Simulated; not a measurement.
Set up this calculation, as the native input.

| Property | Result |
| --- | --- |
| Task | single point |
| Functional | PBE |
| Potentials or basis | built-in PAW |
| Cutoff | 420 eV (not typed: the program's choice for these potentials) |
| k mesh | 11 × 11 × 5 |
| Occupations | gaussian, width 0.024 eV |
| Spin | collinear spin, ferromagnetic start |
| Starting moments | [1.0, 0.0, 0.0, 0.0] μB |

Crystal: NaNiO2.

```
CELL_PARAMETERS angstrom
2.66500 -1.43000 0.00000
2.66500 1.43000 0.00000
-1.95766 0.00000 5.23600
ATOMIC_POSITIONS crystal
Ni 0.00000 0.00000 0.00000
Na 0.50000 0.50000 0.50000
O 0.72200 0.72200 0.20500
O 0.27800 0.27800 0.79500
```

The input as run:

input.yaml

```yaml
crystal:
  lattice:
    - [2.665, -1.43, 0.0]
    - [2.665, 1.43, 0.0]
    - [-1.9576592612, 0.0, 5.2359975379]
  atoms:
    - { symbol: Ni, position: [0.0, 0.0, 0.0], spin: 1.0 }
    - { symbol: Na, position: [0.5, 0.5, 0.5] }
    - { symbol: O, position: [0.722, 0.722, 0.205] }
    - { symbol: O, position: [0.278, 0.278, 0.795] }
hamiltonian:
  xc: pbe
  pseudopotentials: { kind: paw }
magnetization:
  spin_polarized: true
kpoints:
  mp_grid: { grid: [11, 11, 5] }
scf:
  occupations: { method: gaussian, width: 0.024 }
output:
  forces: true
  stress: true
  eigenvalues: true
```

Potentials or basis: built-in PAW.

The run is started by

```sh
$ dft run input.yaml --threads 2 --pin off --max-ram 5632MiB --backend cpu --events-out ev --progress --plain --runs-dir out
```

Results of the run:

```yaml
Pressure: -0.3 GPa
Largest_force: 0.938 eV/Å
Band_gap_on_the_k_mesh: none (metal or under the smearing width)
Net_moment: 1.00 μB per cell
Absolute_moment: 1.03 μB per cell
Site_moments: Ni +0.73; Na +0.00; O +0.11 μB
```

Caveat: the pressure holds a Pulay correction of +0.6 GPa for the finite cutoff; a cell with one magnetic atom can't hold antiferromagnetic order, which such compounds often take; semilocal functionals often make such compounds metallic where correlation or magnetic order opens a gap, which also shifts bond lengths.

Run time: 13 s on 2 threads of Intel(R) Xeon(R) Platinum 8488C (Sapphire Rapids) (shared host), peak memory 0.64 GiB.
